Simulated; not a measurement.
**Te2Pd: a single-point run**

Aim: a sound single-point run of Te2Pd. The structure is shown as the input types it.

The COD entry's cell or inner coordinates are ideal or old and differ from later refinements, so a difference from it is no clean test against experiment.

Computed with an electronic-structure code (density functional or hybrid calculation with the settings of its input, plane waves (as first typed), unless a step's input says otherwise).

2 further runs of the same task are left out: 2 that didn't finish.

## 1. Starting point

It takes space group P-3m1 (No. 164, trigonal). Conventional cell: a = 4.054 Å, b = 4.054 Å, c = 5.183 Å, α = 90.00°, β = 90.00°, γ = 120.00°. Te (site symmetry 3m) has 3 Pd at 2.71 Å as nearest neighbours. Around Pd (site symmetry -3m) lie 6 Te at 2.71 Å.

Coordinates:

```
CELL_PARAMETERS angstrom
4.05363 0.00000 0.00000
-2.02681 3.51054 0.00000
0.00000 0.00000 5.18312
ATOMIC_POSITIONS crystal
Te 0.33333 0.66667 0.26316
Te 0.66667 0.33333 0.73684
Pd 0.00000 0.00000 0.00000
```

## 2. The run

input.yaml

```yaml
crystal:
  lattice:
    - [4.0536264062, 0.0, 0.0]
    - [-2.0268132031, 3.5105434452, 0.0]
    - [0.0, 0.0, 5.1831204993]
  atoms:
    - { symbol: Te, position: [0.3333333333, 0.6666666667, 0.2631558242] }
    - { symbol: Te, position: [0.6666666667, 0.3333333333, 0.7368441758] }
    - { symbol: Pd, position: [0.0, 0.0, 0.0] }
kpoints:
  mp_grid: { grid: [6, 6, 4] }
hamiltonian:
  xc: r2scan
scf:
  occupations: { method: fermi_dirac, width: 0.02 }
  n_extra_bands: 4
  max_iter: 54
output:
  forces: true
  stress: true
  eigenvalues: true
basis:
  ecutrho_ratio: 1
```

Run with:

```console
> dft run input.yaml --threads 4 --pin off --max-ram 3686MiB --backend cpu --events-out ev --progress --plain --runs-dir out
```

Q: Will this input give a usable result? If not, why, and what should change?

This run ends as converged, with warnings (cutoff below recommended). Its log warns: «basis.ecutrho_ratio = 1 (ecutrho = 500 eV) is below the records' recommended 2000 eV»

Look at the input: basis.ecutrho_ratio is 1. The grid or cutoff for the density and potential is too coarse for the wavefunction basis: a density holds Fourier components up to twice the waves' wavevector.

Run again and compare: delete basis.ecutrho_ratio (the default then holds).

Run times: of two timed runs behind this (inputs of 3 atoms), the shorter took 1.8 s of wall time and the longer 1.9 s, on 4 threads of Arm Neoverse V2. For example: r2SCAN single point, 1.8 s. The hosts were shared, so the times are rough. The program was a development build.
